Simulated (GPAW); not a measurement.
## Mn3AgN in GPAW: the effect of functional

Crystal: Mn3AgN.

```xyz
5
Lattice="4.0195 0.0000 0.0000 0.0000 4.0195 0.0000 0.0000 0.0000 4.0195" Properties=species:S:1:pos:R:3 pbc="T T T"
Ag    0.0000    0.0000    0.0000
Mn    2.0097    2.0097    0.0000
Mn    2.0097    0.0000    2.0097
Mn    0.0000    2.0097    2.0097
N     2.0097    2.0097    2.0097
```

Alike in all runs:

```yaml
Program: GPAW 26.7.0
Task: band structure
Cutoff: 800 eV
Basis: pw
k_mesh: 5 × 5 × 5
Occupations: fermi-dirac, width 0.05 eV
Spin: collinear spin, ferromagnetic start
Starting_moments: "[0.0, 4.0, 4.0, 4.0, 0.0] μB"
```

| functional | potentials or basis | pressure (GPa) | moment (μB) |
| --- | --- | --- | --- |
| LDA | the program's PAW data sets (release 1.2.1) made for this functional | -17.9 | 9.33 |
| PBEsol | PAW data sets generated in the run's folder for this functional | ? | ? |
| RPBE | the program's PAW data sets (release 1.2.1) made for this functional | 3.7 | 10.01 |

What does the run with functional PBEsol give?

Pressure -10.0 GPa; moment 9.66 μB.

Caveats: only a ferromagnetic start was run, and an antiferromagnetic order may lie lower in energy.

Runs at the PBE level aren't shown here.

Wall time of the runs with 5 atoms in the input: LDA band structure, 10 min; RPBE band structure, 11 min; PBEsol band structure, 11 min. They ran on one thread of Arm Neoverse V1. Each time covers all that its run computed. The hosts were shared with other jobs.
